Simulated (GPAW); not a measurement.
HoRh in GPAW: convergence with plane-wave cutoff (eV)

Crystal: HoRh.

```xyz
2
Lattice="3.3880 0.0000 0.0000 0.0000 3.3880 0.0000 0.0000 0.0000 3.3880" Properties=species:S:1:pos:R:3 pbc="T T T"
Ho    0.0000    0.0000    0.0000
Rh    1.6940    1.6940    1.6940
```

* Program: GPAW 26.7.0
* Task: convergence study
* Functional: PBE
* Potentials or basis: JTH PAW 2.0, PBE
* Cutoff: 300 eV
* Basis: pw
* k mesh: 6 × 6 × 6
* Occupations: fermi-dirac, width 0.05 eV
* Spin: collinear spin, ferromagnetic start
* Starting moments: [4.0, 0.6] μB

These are the settings of the first run; the series varies plane-wave cutoff (eV), with any setting tied to it.

Hardware: 1 thread of Arm Neoverse V2 (shared host).

Problem. The values tried are 300, 350, 400, 500, 600, 700, 800, 1000, 1200, loosest first. From which on does the energy stay within 1 meV/atom of the tightest run that finished?

Solution. From 1000 on.

| plane-wave cutoff (eV) | energy less the tightest run, at zero smearing (meV/atom) | pressure (GPa) | SCF cycles | CPU time (s) | peak memory (GiB) |
| --- | --- | --- | --- | --- | --- |
| 300 | 113.77 | -3.72 | 17 | 25 | 0.15 |
| 350 | 30.70 | 2.03 | 18 | 29 | 0.16 |
| 400 | 18.35 | 2.61 | 18 | 30 | 0.17 |
| 500 | 9.53 | 2.75 | 19 | 49 | 0.18 |
| 600 | 7.40 | 2.71 | 18 | 47 | 0.2 |
| 700 | 4.43 | 2.74 | 19 | 72 | 0.21 |
| 800 | 3.60 | 2.78 | 20 | 88 | 0.23 |
| 1000 | 0.93 | 2.71 | 18 | 92 | 0.26 |
| 1200 | 0.00 | 2.78 | 20 | 140 | 0.31 |

Against the tightest run, the pressure stays within 0.1 GPa from 500 on. The tightest run that finished is the yardstick and may itself not be fully converged.

Caveat, for the tightest run too: one-centre terms of the f shell are cut off; the magnetic or orbital state may not be the lowest; the program truncates these outside data sets. The state reached can hang on the start; a lower one may exist.
